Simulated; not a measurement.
# CsTiAlO4: the band gap up the ladder of functionals

The task here is to estimate one member of a computed series from the others.

The runs shown are made with an electronic-structure code. PAW datasets, plane waves. Spin-unpolarised throughout; all numbers are computed.

### Starting point

The cell was relaxed beforehand with r2SCAN.

Space group Imm2 (No. 44), orthorhombic; conventional cell a = 5.752 Å, b = 8.967 Å, c = 9.986 Å, 18.40 Å³ an atom. Near Cs stand 7 O at 3.20–3.53 Å; near Cs stand 8 O at 3.19–3.56 Å; near Ti stand 4 O at 1.79–1.83 Å; near Al stand 4 O at 1.70–1.77 Å; near O stand 1 Al at 1.77 Å and 1 Ti at 1.81 Å.

As a file:

Space group Imm2 (No. 44). a = 5.752 Å, b = 8.967 Å, c = 9.986 Å, α = 90.00°, β = 90.00°, γ = 90.00°
| atom | site | symmetry | x | y | z |
| --- | --- | --- | --- | --- | --- |
| Cs | 2b | mm2 | 0.5000 | 0.0000 | 0.4567 |
| Cs | 2a | mm2 | 0.0000 | 0.0000 | 0.0553 |
| Ti | 4d | m.. | 0.0000 | 0.7960 | 0.6694 |
| Al | 4d | m.. | 0.0000 | 0.3128 | 0.3292 |
| O | 8e | 1 | 0.2468 | 0.7729 | 0.2566 |
| O | 4d | m.. | 0.0000 | 0.2739 | 0.5017 |
| O | 2b | mm2 | 0.5000 | 0.0000 | 0.7996 |
| O | 2a | mm2 | 0.0000 | 0.0000 | 0.6612 |

Set-up of the first run:

Input file input.yaml:

```yaml
crystal:
  lattice:
    - [-2.8761355724, 4.4837282618, 4.9929904746]
    - [2.8761355724, -4.4837282618, 4.9929904746]
    - [2.8761355724, 4.4837282618, -4.9929904746]
  atoms:
    - { symbol: Cs, position: [0.4567244308, 0.9567244308, 0.5] }
    - { symbol: Cs, position: [0.0552669615, 0.0552669615, 0.0] }
    - { symbol: Ti, position: [0.4654003978, 0.6693589753, 0.7960414225] }
    - { symbol: Ti, position: [0.8733175529, 0.6693589753, 0.2039585775] }
    - { symbol: Al, position: [0.6420859196, 0.3292421656, 0.312843754] }
    - { symbol: Al, position: [0.0163984117, 0.3292421656, 0.687156246] }
    - { symbol: O, position: [0.029591766, 0.50339729, 0.0196950935] }
    - { symbol: O, position: [0.029591766, 0.0098966725, 0.526194476] }
    - { symbol: O, position: [0.4837021965, 0.50339729, 0.473805524] }
    - { symbol: O, position: [0.4837021965, 0.0098966725, 0.9803049065] }
    - { symbol: O, position: [0.7755608514, 0.5016933924, 0.273867459] }
    - { symbol: O, position: [0.2278259335, 0.5016933924, 0.726132541] }
    - { symbol: O, position: [0.7995944434, 0.2995944434, 0.5] }
    - { symbol: O, position: [0.6612401724, 0.6612401724, 0.0] }
kpoints:
  mp_grid: { grid: [6, 6, 6] }
  band_path:
    path:
      - [[0.0, 0.0, 0.0], [0.5, 0.5, -0.5], [0.3329539824939, 0.6670460175061, -0.3329539824939]]
      - [[-0.3329539824939, 0.3329539824939, 0.3329539824939], [0.0, 0.0, 0.0], [0.4516030517286, -0.4516030517286, 0.4516030517286]]
      - [[0.5483969482714, 0.4516030517286, -0.4516030517286], [0.5, 0.5, -0.5]]
      - [[0.0, 0.0, 0.0], [5.582156487444e-18, 0.5, -5.582156487444e-18], [0.25, 0.25, 0.25], [0.5, 5.582156487444e-18, -5.582156487444e-18], [0.0, 0.0, 0.0], [1.268608577725e-18, -1.268608577725e-18, 0.5], [0.25, 0.25, 0.25]]
    npoints: 10
hamiltonian:
  xc: pbe
scf:
  occupations: { method: fermi_dirac, width: 0.02 }
  n_extra_bands: 7
output:
  forces: true
  stress: true
  eigenvalues: true
  write_density: true
  write_potential: true
  elf: true
  volumetric_format: npy
```

Among the steps run: Band structure with PBE; r2SCAN; HSE06 at the same geometry; PBE+SOC; PBE0 at the same geometry.

One of the session's tables, all rows but one given; the rest of the session is left out.

```
  level  gap (eV)
    PBE      4.06
 r2SCAN      4.51
  HSE06      5.80
PBE+SOC      4.06
   PBE0         ?
```

Q: Estimate the row for PBE0 from the others.

As computed: gap (eV): 6.58. In the column «gap (eV)» it is the highest.

Meshes: PBE 6×6×6, r2SCAN 6×6×6, HSE06 4×4×4, PBE+SOC 6×6×6, PBE0 4×4×4

PBE+SOC gives the least gap, 4.06 eV, and PBE0 the largest, 6.58 eV. Against HSE06, PBE is short by 1.74 eV, at 70 % of it, and r2SCAN 78 %. PBE0 lies 0.78 eV above HSE06, which differs from it by screening the long-range exchange.

Limits of these values: Warnings in the runs' records: stress scf threshold loose, stress exchange threshold loose.

Timing: 5 timed runs behind this (inputs of 14 atoms) took 4.9 s to 2.7 min of wall time each (median 13 s), on one NVIDIA H100 GPU, with 2 threads of AMD EPYC 7R13 (Zen 3). For example: PBE band structure, 4.9 s; r2SCAN single point, 5.6 s; HSE06 single point, 2.5 min; PBE0 single point, 2.7 min. This isn't a like-for-like benchmark. The hosts were shared, and the program was a development build.
